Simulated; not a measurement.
CH2F2 on a (100) slab of Cu (Fm-3m (No. 225)), 4 planes, outer planes Cu (top) and Cu (bottom), 1 a cell of 25.4 Å², relaxed and still whole (its atoms last):

```xyz
21
Lattice="5.0394 0.0000 0.0000 0.0000 5.0394 0.0000 0.0000 0.0000 25.1568" Properties=species:S:1:pos:R:3 pbc="T T T"
Cu    1.2598    1.2598    8.0000
Cu    1.2598    3.7795    8.0000
Cu    3.7795    1.2598    8.0000
Cu    3.7795    3.7795    8.0000
Cu    2.5197    2.5197    9.7817
Cu    2.5197    0.0000    9.7817
Cu    0.0000    2.5197    9.7817
Cu    0.0000    0.0000    9.7817
Cu    3.7773    3.7802   11.5997
Cu    3.7777    1.2574   11.6014
Cu    1.2607    3.7803   11.5982
Cu    1.2604    1.2571   11.5998
Cu    0.0004   -0.0046   13.3677
Cu    0.0007    2.5199   13.3492
Cu    2.5180   -0.0017   13.3684
Cu    2.5163    2.5199   13.3668
F    -0.4742    0.3256   16.5585
C    -0.7370    1.6717   16.6315
F    -2.0989    1.8407   16.6507
H    -0.3350    2.1565   15.7220
H    -0.3159    2.0664   17.5662
```

Level of theory: DFT PBE+D3(BJ), scalar-relativistic, plane waves, PAW. Cutoff 420 eV; k points 4×4×1 on the computed 21-atom cell (Γ-centred); Gaussian smearing, width 0.10 eV; no spin polarisation. A dipole correction removes the field between periodic images along c.

It binds with 0.32 eV a molecule against the clean slab and the free molecule (no zero-point or thermal terms); its shortest contact is H–Cu 2.42 Å. Take first-order desorption with no barrier to adsorption, no reaction on the face and an assumed prefactor of 10^13 s⁻¹.

(1) How long does a molecule stay at 300 K?

(2) Where does its peak lie in a desorption experiment heated at 1 K/s?

(3) Is this physisorption or chemisorption?

Spin polarisation was left out, and a magnetic state may lie lower.

Answers

(1) τ = ν⁻¹·exp(E/k_BT) with k_BT = 0.0259 eV: E/k_BT = 12.4, so τ ≈ 2×10^-8 s. At about one hit a site a second (10⁻⁶ mbar) the coverage is near τ × 1 s⁻¹, so a layer needs roughly 4×10^1 mbar.

(2) The peak obeys E/(k_B·T_p²) = (ν/β)·exp(−E/k_BT_p). Solving gives T_p ≈ 119 K (E/k_BT_p = 31.3). An error of 0.1 eV in E moves it by about 37 K, and larger molecules have larger prefactors, which lowers it.

(3) The tightest contact, H–Cu 2.42 Å, is 1.49 times the sum of covalent radii, and deformation and lateral interaction add up to -0.08 eV; about 0.02 e cross the plane between them. This is physisorption.

Wall-clock times, where recorded: PBE+D3(BJ) cell relaxation, 3.8 s on 8 threads; PBE+D3(BJ) single point (3 runs, 5 to 21 atoms), 2.5 to 44 s each on 4 threads; PBE+D3(BJ) relaxation (4 runs, 5 to 21 atoms), 15 s to 21 min each on 4 to 8 threads. They ran on various Arm Neoverse and Intel Xeon processors. Launch command of the longest: `dft run input.yaml --threads 4 --pin off --max-ram 10240MiB --backend cpu --events-out ev --progress --plain --runs-dir out`. This isn't a like-for-like benchmark. The hosts were shared with other jobs. The program was a development build.
